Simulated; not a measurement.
Piezoelectric response of WN$_{2}$ in the P-6m2 structure — the program, plane waves and PAW

Space group P-6m2 (No. 187), 3 atoms in the cell of the first input below: a = 2.925 Å, b = 2.925 Å, c = 3.913 Å, α = 90.00°, β = 90.00°, γ = 120.00°.

The structure comes from the Materials Project database of computed cells (whether it is a measured phase wasn't checked), relaxed without spin–orbit coupling to zero pressure (pressure 0.0 GPa with this functional, without spin–orbit coupling). Functional: PBE.

Input:

```yaml
crystal:
  lattice:
    - [2.92532849, 0.0, 0.0]
    - [-1.462664245, 2.5334087868, 0.0]
    - [0.0, 0.0, 3.9125761539]
  atoms:
    - { symbol: "N", position: [0.0, 0.0, 0.8182493893] }
    - { symbol: "N", position: [0.0, 0.0, 0.1817506107] }
    - { symbol: W, position: [0.6666666667, 0.3333333333, 0.5] }
basis:
  ecutwfc: 420
  ecutrho_ratio: 4
kpoints:
  mp_grid: { grid: [14, 14, 10] }
hamiltonian:
  xc: pbe
scf:
  occupations: { method: fixed }
output:
  forces: true
  stress: true
  eigenvalues: true
  polarization: {}
elastic:
  mode: relaxed_ion
  stencil: two_point
```

```bash
dft run input.yaml --threads 4 --pin off --max-ram 9216MiB --backend cpu --events-out ev --progress --plain --runs-dir out
```

Time: 3.2 min on 4 threads of AMD EPYC 7R43 64-Core Processor (Zen 3), with other jobs on the host, peak memory 0.71 GiB.

Elastic constants with relaxed ions (GPa, engineering shears):

```json
{"": "xx", "xx": "577.3", "yy": "181.1", "zz": "190.8", "yz": "0.0", "xz": "0.0", "xy": "0.0"}
{"": "yy", "xx": "181.1", "yy": "577.3", "zz": "190.8", "yz": "0.0", "xz": "0.0", "xy": "0.0"}
{"": "zz", "xx": "190.8", "yy": "190.8", "zz": "958.8", "yz": "0.0", "xz": "0.0", "xy": "0.0"}
{"": "yz", "xx": "0.0", "yy": "0.0", "zz": "0.0", "yz": "223.6", "xz": "0.0", "xy": "0.0"}
{"": "xz", "xx": "0.0", "yy": "0.0", "zz": "0.0", "yz": "0.0", "xz": "223.6", "xy": "0.0"}
{"": "xy", "xx": "0.0", "yy": "0.0", "zz": "0.0", "yz": "0.0", "xz": "0.0", "xy": "198.1"}
```

Proper piezoelectric stress tensor e (C/m²):

```
      xx      yy     zz     yz     xz     xy
x  0.000   0.000  0.000  0.000  0.000  0.622
y  0.622  -0.622  0.000  0.000  0.000  0.000
z  0.000   0.000  0.000  0.000  0.000  0.000
```

Signs follow the polarity of the cell as typed: the inverted crystal has all signs reversed.

Task: Which piezoelectric strain constant d is largest in size (symmetry may tie others with it)?

Result: d = e C⁻¹ gives d(x; xy) = 3.1 pC/N.

|  | xx | yy | zz | yz | xz | xy |
| --- | --- | --- | --- | --- | --- | --- |
| x | 0.0 | 0.0 | 0.0 | 0.0 | 0.0 | 3.1 |
| y | 1.6 | -1.6 | 0.0 | 0.0 | 0.0 | 0.0 |
| z | 0.0 | 0.0 | 0.0 | 0.0 | 0.0 | 0.0 |

Caveats: no phonons were computed, so distortions that enlarge the cell are untested, and the real phase may be another, perhaps a centrosymmetric one without piezoelectricity; no spin-orbit coupling, which matters for these elements.

The response reduces to one independent piezoelectric constant. The horizontal mirror plane rules out polarization along c under normal strains, and the threefold axis makes the xx and yy contributions cancel under equal in-plane strain, so only in-plane anisotropic strain or shear polarizes the crystal. The factor of two between 3.1 and 1.6 pC/N reflects the engineering-shear convention, not a second, stronger mechanism.

The modest d comes from a stiff lattice rather than a negligible e: 0.622 C/m² exceeds the value for quartz, but the shear stiffness of 198.1 GPa keeps d in the same range as quartz. The coordinates show N–N pairs at single-bond length, aligned along c and linking layers of trigonal-prismatic W. This suggests a pernitride with formally tetravalent, d² tungsten, and the covalent W–N–N–W network probably explains why the 958.8 GPa along c far exceeds the in-plane 577.3 GPa. The relaxed-ion totals don't show how much of e comes from internal displacement of the W and N sublattices and how much from electronic polarization.
